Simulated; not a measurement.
**Field gradients of Li6PS5I from run to run**

Cell of run 1: a computed structure from the Materials Project (it need not be an observed phase).

Space group F-43m (No. 216); a = 10.3530 Å.

| site | Wyckoff | site symmetry | x | y | z |
| --- | --- | --- | --- | --- | --- |
| Li | 24g | 2.mm | 0.7500 | 0.2500 | 0.9767 |
| P | 4b | -43m | 0.5000 | 0.5000 | 0.5000 |
| S8 | 16e | .3m | 0.6148 | 0.6148 | 0.6148 |
| S12 | 4c | -43m | 0.7500 | 0.2500 | 0.7500 |
| I | 4a | -43m | 0.0000 | 0.0000 | 0.0000 |

One atom of each set is listed; the run and its k-mesh use a cell of 13 atoms with edges of 7.32, 7.32, 7.32 Å.

All runs are DFT with the program (plane waves and PAW, scalar-relativistic unless spin–orbit coupling is named, Γ-centred meshes, Fermi–Dirac smearing where given) in this cell.

Run 1: PBE, atoms as given; 420 eV, 5×5×5 k-points, smearing 0.02 eV.
Run 2: r2SCAN, atoms as given; 500 eV, 5×5×5 k-points, smearing 0.02 eV.
Run 3: PBE with spin–orbit coupling, atoms as given; 420 eV, 5×5×5 k-points, smearing 0.02 eV.

```csv
run,Li V_zz (η),S8 V_zz (η)
1,0.20 (0.42),20.2 (0.00)
2,0.19 (0.45),20.4 (0.00)
3,?,?
```

V_zz in 10²¹ V/m²; 2 of the 5 sets of like atoms are followed.

(1) Estimate the row of run 3.

Results:

(1) Li: 0.20 (0.42); S8: 20.2 (0.00). It lies nearest to run 1, from whose tensors on these sites it differs by 0.01 at most (largest principal value of the difference). Taken one at a time, the functional (r2SCAN with its higher cutoff) moves the tensors on these sites by up to 0.13 (largest principal value of the change, on S8), spin–orbit coupling by 0.01.

With these PAW files V_zz is typically within 2 to 3 % of all-electron values, but misses above 10 % occur on Li.

Timing: 3 timed runs behind this (inputs of 13 atoms) took 15 s to 2.2 min of wall time each, on one thread of Arm Neoverse V2. Launch command: `dft run input.yaml --threads 1 --pin off --max-ram 2560MiB --backend cpu --events-out ev --progress --plain --runs-dir out`. The hosts were shared with other jobs. The program was a development build.
